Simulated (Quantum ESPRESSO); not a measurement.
# VRu (Pm-3m) in Quantum ESPRESSO: reference runs, part 2 of 2

Quantum ESPRESSO 7.5. Earlier steps stand in the parts before.

## Step 3: Single point, PBE, collinear spin, ferromagnetic start (atoms moved at random, drawn with an rms of 0.05 Å)

pw.in

```
&CONTROL
  calculation = 'scf'
  prefix = 'pwscf'
  outdir = './tmp'
  pseudo_dir = './pseudo'
  tprnfor = .true.
  tstress = .true.
  disk_io = 'nowf'
/
&SYSTEM
  ibrav = 0
  nat = 2
  ntyp = 2
  ecutwfc = 60
  ecutrho = 440
  nbnd = 25
  occupations = 'smearing'
  smearing = 'fd'
  degauss = 0.00367493
  nspin = 2
  starting_magnetization(1) = 0.0625
  starting_magnetization(2) = 0.1538
/
&ELECTRONS
  conv_thr = 4d-10
  electron_maxstep = 120
  mixing_beta = 0.3
/
ATOMIC_SPECIES
Ru   101.0700 Ru_ONCV_PBE-1.0.oncvpsp.upf
V     50.9415 v_pbe_v1.4.uspp.F.UPF
CELL_PARAMETERS angstrom
   2.9900000000    0.0000000000    0.0000000000
   0.0000000000    2.9900000000    0.0000000000
   0.0000000000    0.0000000000    2.9900000000
ATOMIC_POSITIONS crystal
Ru     0.0110660000    0.0116580000    0.0047930000
V      0.4885420000    0.5051900000    0.5029850000
K_POINTS automatic
9 9 9 0 0 0
```

Potentials or basis: SSSP 1.3 efficiency PBE.

Run with:

```
$ OMP_NUM_THREADS=1 pw.x -in pw.in > pw.out
```

pw.out:

```text
This program is part of the open-source Quantum ESPRESSO suite
     for quantum simulation of materials; please cite
[... 6 lines left out ...]
     --------------------
     sticks:   dense  smooth     PW     G-vecs:    dense   smooth      PW
     Sum        1109     609    185                28113    11363    1935

     Using Slab Decomposition

     bravais-lattice index     =            0
     lattice parameter (alat)  =       5.6503  a.u.
     unit-cell volume          =     180.3890 (a.u.)^3
     number of atoms/cell      =            2
     number of atomic types    =            2
     number of electrons       =        29.00
     number of Kohn-Sham states=           25
     kinetic-energy cutoff     =      60.0000  Ry
     charge density cutoff     =     440.0000  Ry
     scf convergence threshold =      4.0E-10
     mixing beta               =       0.3000
     number of iterations used =            8  plain     mixing
     Exchange-correlation=  SLA  PW   PBX  PBC
                           (   1   4   3   4   0   0   0)

     celldm(1)=   5.650281  celldm(2)=   0.000000  celldm(3)=   0.000000
     celldm(4)=   0.000000  celldm(5)=   0.000000  celldm(6)=   0.000000

     crystal axes: (cart. coord. in units of alat)
               a(1) = (   1.000000   0.000000   0.000000 )
               a(2) = (   0.000000   1.000000   0.000000 )
               a(3) = (   0.000000   0.000000   1.000000 )

     reciprocal axes: (cart. coord. in units 2 pi/alat)
               b(1) = (  1.000000  0.000000  0.000000 )
               b(2) = (  0.000000  1.000000  0.000000 )
               b(3) = (  0.000000  0.000000  1.000000 )

     PseudoPot. # 1 for Ru read from file:
     Ru_ONCV_PBE-1.0.oncvpsp.upf
     Pseudo is Norm-conserving, Zval = 16.0
     Generated using ONCVPSP code by D. R. Hamann
     Using radial grid of 1458 points,  6 beta functions with:
                l(1) =   0
                l(2) =   0
                l(3) =   1
                l(4) =   1
                l(5) =   2
                l(6) =   2

     PseudoPot. # 2 for V  read from file:
     v_pbe_v1.4.uspp.F.UPF
     Pseudo is Ultrasoft + core correction, Zval = 13.0
     Generated by new atomic code, or converted to UPF format
     Using radial grid of  853 points,  6 beta functions with:
                l(1) =   0
                l(2) =   0
                l(3) =   1
                l(4) =   1
                l(5) =   2
                l(6) =   2
     Q(r) pseudized with  8 coefficients,  rinner =    1.100   1.100   1.100
                                                       1.100   1.100

     atomic species   valence    mass     pseudopotential
     Ru               16.00   101.07000     Ru( 1.00)
     V                13.00    50.94150     V ( 1.00)

     Starting magnetic structure
     atomic species   magnetization
     Ru              0.062
     V               0.154

     No symmetry found

   Cartesian axes

     site n.     atom                  positions (alat units)
         1        Ru     tau(   1) = (   0.0110660   0.0116580   0.0047930  )
         2        V      tau(   2) = (   0.4885420   0.5051900   0.5029850  )

     number of k points=   365  Fermi-Dirac smearing, width (Ry)=  0.0037

     Number of k-points >= 100: set verbosity='high' to print them.

     Dense  grid:    28113 G-vectors     FFT dimensions: (  40,  40,  40)

     Smooth grid:    11363 G-vectors     FFT dimensions: (  27,  27,  27)

     Check: negative core charge=   -0.000006
     Generating pointlists ...
     new r_m :   0.3500 (alat units)  1.9774 (a.u.) for type    1
     new r_m :   0.3500 (alat units)  1.9774 (a.u.) for type    2

     Initial potential from superposition of free atoms

     starting charge      28.9982, renormalised to      29.0000

     negative rho (up, down):  3.870E-04 2.813E-04
     Starting wfcs are   20 randomized atomic wfcs +    5 random wfcs

     Self-consistent Calculation

     iteration #  1     ecut=    60.00 Ry     beta= 0.30
     Davidson diagonalization with overlap
     ethr =  1.00E-02,  avg # of iterations =  3.3

     negative rho (up, down):  4.265E-04 5.136E-04

     total energy              =    -333.49030176 Ry
     estimated scf accuracy    <       0.46957338 Ry

     total magnetization       =     0.97 Bohr mag/cell
     absolute magnetization    =     0.98 Bohr mag/cell

     iteration #  2     ecut=    60.00 Ry     beta= 0.30
     Davidson diagonalization with overlap
     ethr =  1.62E-03,  avg # of iterations =  1.9

     negative rho (up, down):  3.437E-04 4.773E-04

     total energy              =    -333.43159432 Ry
     estimated scf accuracy    <       2.34273422 Ry

     total magnetization       =     1.14 Bohr mag/cell
     absolute magnetization    =     1.15 Bohr mag/cell

     iteration #  3     ecut=    60.00 Ry     beta= 0.30
     Davidson diagonalization with overlap
     ethr =  1.62E-03,  avg # of iterations =  1.0

     negative rho (up, down):  2.475E-04 9.660E-04

     total energy              =    -333.64255062 Ry
     estimated scf accuracy    <       0.04772233 Ry

     total magnetization       =     0.94 Bohr mag/cell
     absolute magnetization    =     0.97 Bohr mag/cell

     iteration #  4     ecut=    60.00 Ry     beta= 0.30
     Davidson diagonalization with overlap
     ethr =  1.65E-04,  avg # of iterations =  1.8

     negative rho (up, down):  2.376E-04 9.311E-04

     total energy              =    -333.64996823 Ry
     estimated scf accuracy    <       0.01087403 Ry

     total magnetization       =     0.85 Bohr mag/cell
     absolute magnetization    =     0.94 Bohr mag/cell

     iteration #  5     ecut=    60.00 Ry     beta= 0.30
     Davidson diagonalization with overlap
     ethr =  3.75E-05,  avg # of iterations =  1.6

     negative rho (up, down):  2.008E-04 1.110E-03

     total energy              =    -333.65245324 Ry
     estimated scf accuracy    <       0.00190920 Ry

     total magnetization       =     0.81 Bohr mag/cell
     absolute magnetization    =     0.91 Bohr mag/cell

     iteration #  6     ecut=    60.00 Ry     beta= 0.30
     Davidson diagonalization with overlap
     ethr =  6.58E-06,  avg # of iterations =  2.1

     negative rho (up, down):  2.169E-04 1.071E-03

     total energy              =    -333.65299009 Ry
     estimated scf accuracy    <       0.00073604 Ry

     total magnetization       =     0.69 Bohr mag/cell
     absolute magnetization    =     0.84 Bohr mag/cell
[... 91 lines left out ...]
     total energy              =    -333.65318240 Ry
     estimated scf accuracy    <       0.00000003 Ry

     total magnetization       =     0.48 Bohr mag/cell
     absolute magnetization    =     0.55 Bohr mag/cell

     iteration # 15     ecut=    60.00 Ry     beta= 0.30
     Davidson diagonalization with overlap
     ethr =  1.18E-10,  avg # of iterations =  1.6

     negative rho (up, down):  3.227E-04 7.669E-04

     total energy              =    -333.65318238 Ry
     estimated scf accuracy    <       0.00000001 Ry

     total magnetization       =     0.48 Bohr mag/cell
     absolute magnetization    =     0.55 Bohr mag/cell

     iteration # 16     ecut=    60.00 Ry     beta= 0.30
     Davidson diagonalization with overlap
     ethr =  4.39E-11,  avg # of iterations =  2.0

     negative rho (up, down):  3.225E-04 7.672E-04

     total energy              =    -333.65318244 Ry
     estimated scf accuracy    <          2.9E-09 Ry

     total magnetization       =     0.48 Bohr mag/cell
     absolute magnetization    =     0.55 Bohr mag/cell

     iteration # 17     ecut=    60.00 Ry     beta= 0.30
     Davidson diagonalization with overlap
     ethr =  9.91E-12,  avg # of iterations =  2.0

     negative rho (up, down):  3.230E-04 7.661E-04

     total energy              =    -333.65318242 Ry
     estimated scf accuracy    <          7.6E-10 Ry

     total magnetization       =     0.48 Bohr mag/cell
     absolute magnetization    =     0.56 Bohr mag/cell

     iteration # 18     ecut=    60.00 Ry     beta= 0.30
     Davidson diagonalization with overlap
     ethr =  2.63E-12,  avg # of iterations =  2.2

     negative rho (up, down):  3.230E-04 7.661E-04

     Magnetic moment per site  (integrated on atomic sphere of radius R)
     atom   1 (R=0.350)  charge= 13.6141  magn= -0.0270
     atom   2 (R=0.350)  charge= 11.1344  magn=  0.4500

     End of self-consistent calculation

     Number of k-points >= 100: set verbosity='high' to print the bands.

     the Fermi energy is    21.2418 ev

!    total energy              =    -333.65318246 Ry
     estimated scf accuracy    <          1.0E-10 Ry
     smearing contrib. (-TS)   =      -0.00183390 Ry
     internal energy E=F+TS    =    -333.65134856 Ry

     The total energy is F=E-TS. E is the sum of the following terms:
     one-electron contribution =     -78.13402113 Ry
     hartree contribution      =      56.35085826 Ry
     xc contribution           =     -39.49661084 Ry
     ewald contribution        =    -272.37157485 Ry

     total magnetization       =     0.48 Bohr mag/cell
     absolute magnetization    =     0.55 Bohr mag/cell

     convergence has been achieved in  18 iterations

     negative rho (up, down):  3.230E-04 7.661E-04

     Forces acting on atoms (cartesian axes, Ry/au):

     atom    1 type  1   force =    -0.00471208   -0.00126020   -0.00035541
     atom    2 type  2   force =     0.00471208    0.00126020    0.00035541

     Total force =     0.006916     Total SCF correction =     0.000009

     Computing stress (Cartesian axis) and pressure

     negative rho (up, down):  3.230E-04 7.661E-04
          total   stress  (Ry/bohr**3)                   (kbar)     P=       43.91
   0.00029391   0.00000640   0.00000174           43.24        0.94        0.26
   0.00000640   0.00030027   0.00000019            0.94       44.17        0.03
   0.00000174   0.00000019   0.00030130            0.26        0.03       44.32

=------------------------------------------------------------------------------=
   JOB DONE.
=------------------------------------------------------------------------------=
```

Run time: 7.8 min. Hardware: 1 thread of Arm Neoverse V2, shared host; peak memory 0.52 GiB.

Results:

- Free energy: -4539.5828 eV
- Pressure: 4.4 GPa
- Largest force: 0.126 eV/Å
- Band gap on the k mesh: none (metal or under the smearing width)
- Net moment: 0.48 μB per cell
- Absolute moment: 0.55 μB per cell
- Site moments: Ru -0.03; V +0.45 μB
- Valence electrons inside the program's atomic spheres: Ru 13.61; V 11.13

Forces in eV/Å, atoms in the order of the input:
```
Ru  -0.121 -0.032 -0.009
V    0.121  0.032  0.009
```

Stress tensor (GPa, compression positive):
```
4.32 0.09 0.03
0.09 4.42 0.00
0.03 0.00 4.43
```
